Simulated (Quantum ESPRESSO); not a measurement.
## BP (F-43m): from the cell to the phonon bands

How does BP (F-43m) vibrate, and is this structure a minimum?

Main program and level: Quantum ESPRESSO 7.5; DFT PBE, scalar-relativistic, plane waves, PseudoDojo norm-conserving pseudopotentials.

**What experiment says.**

For BP, zinc blende (metal-flux-grown single crystal, 100 K), “Thermal expansion coefficients of high thermal conducting BAs and BP materials” (2019, arxiv:1906.04101) gives, by single-crystal XRD (Mo K-alpha): lattice constant a (cubic a at 100 K) 4.5383 ± 0.0008 Å.

For BP, zinc blende (synthetic BP; powder or crystal not specified, 300 K), “Boron phosphide under pressure: in situ study by Raman scattering and X-ray diffraction” (2015, arxiv:1505.05714) gives, by Raman scattering, 514.5 nm, backscattering: Raman mode (TO at Gamma (T2), ambient spectrum) 794 cm⁻¹ [very weak band; the pressure fit in the same paper quotes about 797 cm-1].

### Step 1. The structure

It takes space group F-43m (No. 216, cubic). Conventional cell: a = 4.538 Å, b = 4.538 Å, c = 4.538 Å, α = 90.00°, β = 90.00°, γ = 90.00°. Nearest to B lie 4 P at 1.97 Å. Nearest to P lie 4 B at 1.97 Å. Farther neighbours are not listed.

### Step 2. A first look

Before anything dear is run, a loose run with smearing shows whether this is a metal and how far the cell is from rest.

Contents of probe.in:

```
&control
   calculation = 'scf'
   prefix = 'x'
   outdir = './tmp'
   pseudo_dir = './pseudo'
   tprnfor = .true.
   tstress = .true.
   verbosity = 'high'
/
&system
   ibrav = 2
   celldm(1) = 8.57557715
   nat = 2
   ntyp = 2
   ecutwfc = 84.0
   occupations = 'smearing'
   smearing = 'gaussian'
   degauss = 0.01
/
&electrons
   conv_thr = 1.0d-07
   mixing_beta = 0.7
   electron_maxstep = 100
/
ATOMIC_SPECIES
 B      10.8100  B.upf
 P      30.9738  P.upf
ATOMIC_POSITIONS crystal
 B      0.000000000   0.000000000   0.000000000
 P      0.250000000   0.250000000   0.250000000
K_POINTS automatic
 6 6 6 0 0 0
```

Launch:

```bash
> OMP_NUM_THREADS=1 mpirun -n 4 pw.x -nk 4 -in probe.in > probe.out
```

The program printed:

```text
[banners, grids, parts of the stress and lines that vanish by symmetry left out]
Program PWSCF v.7.5
     bravais-lattice index     =            2
     lattice parameter (alat)  =       8.5756  a.u.
[...]
kinetic-energy cutoff     =      84.0000  Ry
     charge density cutoff     =     336.0000  Ry
     scf convergence threshold =      1.0E-07
[...]
Exchange-correlation= PBE
                           (   1   4   3   4   0   0   0)
[...]
24 Sym. Ops. (no inversion) found
[...]
(     0          1          0      )
                  (     0          0          1      )
[...]
(  0.0000000  1.0000000  0.0000000 )
                  (  0.0000000  0.0000000  1.0000000 )
[...]
(     1          0         -1      )
                  (     0          0         -1      )
[...]
(  0.0000000  1.0000000  0.0000000 )
[...]
(    -1          0          1      )
                  (    -1          0          0      )
[...]
(  0.0000000  0.0000000  1.0000000 )
                  (  0.0000000 -1.0000000  0.0000000 )
[...]
number of k points=    16  Gaussian smearing, width (Ry)=  0.0100
[...]
End of self-consistent calculation
[...]
the Fermi energy is     9.9114 ev
!    total energy              =     -19.79250678 Ry
[...]
convergence has been achieved in   6 iterations
[...]
atom    1 type  1   force =     0.00000000    0.00000000    0.00000000
     atom    2 type  2   force =     0.00000000   -0.00000000    0.00000000
[...]
Total force =     0.000000     Total SCF correction =     0.000000
[...]
total   stress  (Ry/bohr**3)                   (kbar)     P=       11.37
[...]
XML data file, charge density, pseudopotentials, collected wavefunctions

   JOB DONE.
```

Wall time 2 s (4 MPI ranks of AMD EPYC 9R14 (Zen 4), shared host).

Numbers from this step:

```
volume per atom   : 11.68 Å³
pressure          : 1.137 GPa
gap on the k-mesh : 1.345 eV
```

A gap of 1.3 eV opens on this mesh, so the crystal is taken as an insulator; the start stands at 1.1 GPa.

### Step 3. Relaxing the cell and atoms

The relaxation runs at a cutoff a fifth above that of the response, since stress converges more slowly with the basis than frequencies do. Forces and stress are brought to rest with tight thresholds.

Contents of relax.in:

```
&control
   calculation = 'vc-relax'
   prefix = 'x'
   outdir = './tmp'
   pseudo_dir = './pseudo'
   tprnfor = .true.
   tstress = .true.
   forc_conv_thr = 2.0d-05
   etot_conv_thr = 1.0d-07
   nstep = 40
/
&system
   ibrav = 2
   celldm(1) = 8.57557715
   nat = 2
   ntyp = 2
   ecutwfc = 101
   occupations = 'fixed'
   nbnd = 6
/
&electrons
   conv_thr = 1.0d-11
   mixing_beta = 0.7
   electron_maxstep = 100
/
&ions
/
&cell
   press_conv_thr = 0.2
/
ATOMIC_SPECIES
 B      10.8100  B.upf
 P      30.9738  P.upf
ATOMIC_POSITIONS crystal
 B      0.000000000   0.000000000   0.000000000
 P      0.250000000   0.250000000   0.250000000
K_POINTS automatic
 10 10 10 0 0 0
```

Launch:

```bash
> OMP_NUM_THREADS=1 mpirun -n 4 pw.x -nk 4 -in relax.in > relax.out
```

The program printed:

```text
[banners, grids, parts of the stress and lines that vanish by symmetry left out]
[banner, memory and clock lines left out]
Program PWSCF v.7.5

[...]
kinetic-energy cutoff     =     101.0000  Ry
     charge density cutoff     =     404.0000  Ry
     scf convergence threshold =      1.0E-11
[...]
energy convergence thresh.=      1.0E-07
     force convergence thresh. =      2.0E-05
     press convergence thresh. =      2.0E-01
     Exchange-correlation= PBE
                           (   1   4   3   4   0   0   0)
[...]
24 Sym. Ops. (no inversion) found
[...]
number of k points=    47
[...]
End of self-consistent calculation
[...]
highest occupied, lowest unoccupied level (ev):     9.2399   10.4916
!    total energy              =     -19.79377445 Ry
[...]
convergence has been achieved in  10 iterations
[...]
atom    1 type  1   force =    -0.00000000   -0.00000000    0.00000000
     atom    2 type  2   force =     0.00000000   -0.00000000   -0.00000000
     Total force =     0.000000     Total SCF correction =     0.000000
[...]
total   stress  (Ry/bohr**3)                   (kbar)     P=        9.99
[...]
number of bfgs steps    =   0
[...]
CELL_PARAMETERS (alat=  8.57557715)
[...]
ATOMIC_POSITIONS (crystal)
B                0.0000000000       -0.0000000000       -0.0000000000
P                0.2500000000        0.2500000000        0.2500000000
[...]
New effective cutoffs (rho, wfc):  400.18  100.64
[...]
End of self-consistent calculation
[...]
highest occupied, lowest unoccupied level (ev):     9.1709   10.4293
!    total energy              =     -19.79380626 Ry
[...]
convergence has been achieved in   7 iterations
[...]
atom    1 type  1   force =    -0.00000000   -0.00000000    0.00000000
     atom    2 type  2   force =     0.00000000   -0.00000000   -0.00000000
     Total force =     0.000000     Total SCF correction =     0.000000
[...]
total   stress  (Ry/bohr**3)                   (kbar)     P=        1.67
[...]
number of bfgs steps    =   1
[...]
CELL_PARAMETERS (alat=  8.57557715)
[...]
ATOMIC_POSITIONS (crystal)
B                0.0000000000        0.0000000000       -0.0000000000
P                0.2500000000        0.2500000000        0.2500000000
[...]
New effective cutoffs (rho, wfc):  399.91  100.57
[...]
End of self-consistent calculation
[...]
highest occupied, lowest unoccupied level (ev):     9.1570   10.4168
!    total energy              =     -19.79380719 Ry
[...]
convergence has been achieved in   7 iterations
[...]
atom    1 type  1   force =    -0.00000000   -0.00000000    0.00000000
     atom    2 type  2   force =    -0.00000000    0.00000000   -0.00000000
     Total force =     0.000000     Total SCF correction =     0.000000
[...]
total   stress  (Ry/bohr**3)                   (kbar)     P=        0.01
[...]
number of bfgs steps    =   2
[...]
small trust_radius: resetting bfgs history
[...]
CELL_PARAMETERS (alat=  8.57557715)
[...]
ATOMIC_POSITIONS (crystal)
B                0.0000000000        0.0000000000       -0.0000000000
P                0.2500000000        0.2500000000        0.2500000000
[...]
New effective cutoffs (rho, wfc):  399.91  100.57
[...]
End of self-consistent calculation
[...]
highest occupied, lowest unoccupied level (ev):     9.1569   10.4167
!    total energy              =     -19.79380719 Ry
[...]
convergence has been achieved in   3 iterations
[...]
atom    1 type  1   force =     0.00000000    0.00000000    0.00000000
     atom    2 type  2   force =     0.00000000    0.00000000    0.00000000
     Total force =     0.000000     Total SCF correction =     0.000000
[...]
total   stress  (Ry/bohr**3)                   (kbar)     P=        0.00
[...]
bfgs converged in   4 scf cycles and   3 bfgs steps
[...]
End of BFGS Geometry Optimization
     Final enthalpy           =     -19.7938071938 Ry
     File ./tmp/x.bfgs deleted, as requested
[...]
CELL_PARAMETERS (alat=  8.57557715)
[...]
ATOMIC_POSITIONS (crystal)
B                0.0000000000        0.0000000000       -0.0000000000
P                0.2500000000        0.2500000000        0.2500000000
[...]
Final scf calculation at the relaxed structure.
[...]
kinetic-energy cutoff     =     101.0000  Ry
     charge density cutoff     =     404.0000  Ry
     scf convergence threshold =      1.0E-13
[...]
press convergence thresh. =      2.0E-01
     Exchange-correlation= PBE
                           (   1   4   3   4   0   0   0)
[...]
24 Sym. Ops. (no inversion) found
[...]
number of k points=    47
[...]
c_bands:  1 eigenvalues not converged
     c_bands:  1 eigenvalues not converged
     c_bands:  1 eigenvalues not converged
     c_bands:  1 eigenvalues not converged
     c_bands:  1 eigenvalues not converged
     c_bands:  2 eigenvalues not converged
[...]
End of self-consistent calculation
[...]
highest occupied, lowest unoccupied level (ev):     9.1569   10.4167
!    total energy              =     -19.79380773 Ry
[...]
convergence has been achieved in  12 iterations
[...]
atom    1 type  1   force =     0.00000000    0.00000000   -0.00000000
     atom    2 type  2   force =    -0.00000000   -0.00000000    0.00000000
     Total force =     0.000000     Total SCF correction =     0.000000
[...]
total   stress  (Ry/bohr**3)                   (kbar)     P=        0.00
[...]
XML data file, charge density, pseudopotentials, collected wavefunctions
```

Elapsed: 11 s, on 4 MPI ranks.

Relaxation path:

| step | energy less that of the first step (eV) | largest force (eV/Å) | pressure (GPa) | volume (Å³) |
| --- | --- | --- | --- | --- |
| 1 | 0.0000 | 0.0000 | 1.00 | 23.36 |
| 2 | -0.0004 | 0.0000 | 0.17 | 23.48 |
| 3 | -0.0004 | 0.0000 | 0.00 | 23.51 |
| 4 | -0.0004 | 0.0000 | 0.00 | 23.51 |
| 5 | -0.0005 | 0.0000 | 0.00 | 23.51 |

| conventional cell, symmetrised | before | after | change |
| --- | --- | --- | --- |
| a (Å) | 4.538 | 4.547 | +0.2 % |
| b (Å) | 4.538 | 4.547 | +0.2 % |
| c (Å) | 4.538 | 4.547 | +0.2 % |
| volume (Å³/atom) | 11.68 | 11.75 | +0.6 % |

Final coordinates:

```
CELL_PARAMETERS angstrom
-2.27364 0.00000 2.27364
0.00000 2.27364 2.27364
-2.27364 2.27364 0.00000
ATOMIC_POSITIONS crystal
B 0.00000 0.00000 0.00000
P 0.25000 0.25000 0.25000
```

The last row of the table of steps is pw.x's closing run on a basis chosen anew for the final cell, so its energy can jump.

Read from the output:

```
volume per atom   : 11.75 Å³
pressure          : 0 GPa
gap on the k-mesh : 1.260 eV
```

The volume changes by +0.6 % from the cell with which this run began.

### Step 4. Self-consistent run for the response

Perturbation theory inherits every error of the wavefunctions, so the threshold is set near the limit of the arithmetic. With a gap, occupations are fixed, which also allows the response to an electric field.

Contents of scf.in:

```
&control
   calculation = 'scf'
   prefix = 'x'
   outdir = './tmp'
   pseudo_dir = './pseudo'
   tprnfor = .true.
   tstress = .true.
/
&system
   ibrav = 2
   celldm(1) = 8.59309855
   nat = 2
   ntyp = 2
   ecutwfc = 84.0
   occupations = 'fixed'
   nbnd = 6
/
&electrons
   conv_thr = 1.0d-12
   mixing_beta = 0.7
   electron_maxstep = 100
/
ATOMIC_SPECIES
 B      10.8100  B.upf
 P      30.9738  P.upf
ATOMIC_POSITIONS crystal
 B      0.000000000   0.000000000   0.000000000
 P      0.250000000   0.250000000   0.250000000
K_POINTS automatic
 12 12 12 0 0 0
```

Launch:

```bash
> OMP_NUM_THREADS=1 mpirun -n 4 pw.x -nk 4 -in scf.in > scf.out
```

The program printed:

```text
[banners, grids, parts of the stress and lines that vanish by symmetry left out]
[banner, memory and clock lines left out]
Program PWSCF v.7.5

[...]
kinetic-energy cutoff     =      84.0000  Ry
     charge density cutoff     =     336.0000  Ry
     scf convergence threshold =      1.0E-12
[...]
Exchange-correlation= PBE
                           (   1   4   3   4   0   0   0)
[...]
24 Sym. Ops. (no inversion) found
[...]
number of k points=    72
[...]
c_bands:  1 eigenvalues not converged
[...]
End of self-consistent calculation
[...]
highest occupied, lowest unoccupied level (ev):     9.1568   10.4134
!    total energy              =     -19.79380742 Ry
[...]
convergence has been achieved in  12 iterations
[...]
atom    1 type  1   force =     0.00000000    0.00000000   -0.00000000
     atom    2 type  2   force =     0.00000000    0.00000000    0.00000000
     Total force =     0.000000     Total SCF correction =     0.000000
[...]
total   stress  (Ry/bohr**3)                   (kbar)     P=        0.02
[...]
XML data file, charge density, pseudopotentials, collected wavefunctions
```

Run time: 4 s. Hardware: 4 MPI ranks.

Numbers from this step:

| Property | Result |
| --- | --- |
| pressure | 0.002 GPa |
| gap on the k-mesh | 1.257 eV |

The cell stands at 0.002 GPa, close enough for phonons.

(Part 1 of 5 ends here.)

[Host names and launcher messages were left out of these logs when they were recorded.]

[Logs are printed without paths, hosts, clocks, repeated set-up lines and the standing remarks that a program may print on its own settings, such as how far it seeks lower states.]

[Hosts, paths, dates, database ids (printed as entryN), source tags and the programs' standing remarks are cut or masked in the printed files.]
